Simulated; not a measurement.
Rough cost of magnetic runs on TaRu (Cmmm), 1 thread of Intel(R) Xeon(R) 6975P-C (Granite Rapids), on a shared host.

```
Ta Ru
1.0
     1.65412   -2.34161    0.00000
     1.65412    2.34161    0.00000
     0.00000    0.00000    4.16242
Ta Ru
1 1
Direct
  0.50000 0.50000 0.50000
  0.00000 0.00000 0.00000
```

| run | functional, mesh | k points solved | bands | iterations | wall time (s) | peak memory (GiB) |
| --- | --- | --- | --- | --- | --- | --- |
| LAPW: total moment held at 2.4 μB | PBE, 14×14×9 | 285 | 47 | 12 | 140 | 1.9 |
| PAW: total moment held at 1 μB | PBE, 14×14×9 | 285 | 19 | 11 | 15 | 0.57 |
| LAPW: total moment held at 0.1 μB | PBE, 14×14×9 | 285 | 46 | 15 | 180 | 1.9 |
| LAPW: total moment held at 1.6 μB | PBE, 14×14×9 | 285 | 46 | 11 | 140 | 1.9 |
| PAW: field of 600 T on the spins | PBE, 14×14×9 | 285 | 19 | 21 | 19 | 0.57 |
| LAPW: no spin polarisation | PBE, 14×14×9 | 285 | 45 | 13 | 86 | 1.2 |
| PAW: total moment held at 0 μB | PBE, 14×14×9 | 285 | 19 | 9 | 5.8 | 0.54 |
| LAPW: field of 600 T on the spins | PBE, 14×14×9 | 285 | 46 | 23 | 280 | 1.9 |
| LAPW: free moments | PBE, 14×14×9 | 285 | 47 | 19 | 250 | 1.9 |

Q: Roughly how much dearer is an iteration by LAPW than by PAW among the runs with the first row's mesh and spin treatment (collinear)?

A: About 13 times (medians of wall time over iterations; times from a shared host are rough).
